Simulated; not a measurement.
Deforming EuSe

```xyz
2
Lattice="0.0000 3.0890 3.0890 3.0890 0.0000 3.0890 3.0890 3.0890 0.0000" Properties=species:S:1:pos:R:3 pbc="T T T"
Eu    0.0000    0.0000    0.0000
Se    3.0890    3.0890    3.0890
```

Atom numbers follow the list: Eu1, Se2.

The cell is COD entry 1537358, as deposited and not checked against the literature; nothing was relaxed. It is an old determination, and later ones may differ.

Where the f shell is localised, expect the real compound to differ from this run without U.

The magnetic state is the one reached from the start moments; no search over orders was made, so it needn't be the ground state.

No spin–orbit coupling, which matters for the heavy atoms here.

All numbers below come from DFT, PBE, all-electron LAPW, scalar-relativistic.

Settings: a Γ-centred 12×12×12 k mesh, Fermi–Dirac smearing of 0.08 eV, basis error target 0.5 meV/atom, spin-polarised from start moments Eu1 7 μB.

The unchanged cell is at -1.33 GPa.

In a metal, stresses and small energies carry noise from the k mesh.

x, y and z are the Cartesian axes of the cell as listed; fractional coordinates follow a strain, and an engineering shear is twice the off-diagonal strain component.

(1) One change gave: energy change +22 meV/atom; stress change (xx, yy, zz, yz, xz, xy) -1.61, -1.61, 4.60, 0.00, 0.00, 0.00 GPa, compression positive; moment 6.98 → 6.98 μB. Which change was it?
A. xy engineering shear strain of -2 %
B. z strained by -4 % at fixed volume
C. atom 2 (Se) moved by (0.0300, 0.0000, 0.0000) Å

## Answers

(1) B. For xy engineering shear strain of -2 %: energy change under 1 meV/atom; stress change (xx, yy, zz, yz, xz, xy) 0.00, 0.00, -0.01, 0.00, 0.00, 0.45 GPa, compression positive; moment 6.98 → 6.98 μB. For atom 2 (Se) moved by (0.0300, 0.0000, 0.0000) Å: energy change under 1 meV/atom; stress change (xx, yy, zz, yz, xz, xy) 0.05, 0.00, 0.00, 0.00, 0.00, 0.00 GPa, compression positive; change of the force on Se2 (-0.088, 0.000, 0.000) eV/Å; moment 6.98 → 6.98 μB.

Cost: 4 timed runs behind this (inputs of 2 atoms) took 2.3 to 5.7 min of wall time each, on one thread of Arm Neoverse V1 (where recorded). Launch command: `dft run input.yaml --threads 1 --pin off --max-ram 3072MiB --backend cpu --events-out ev --progress --plain --runs-dir out`. Some hosts were shared, so the times are rough. The program was a development build.
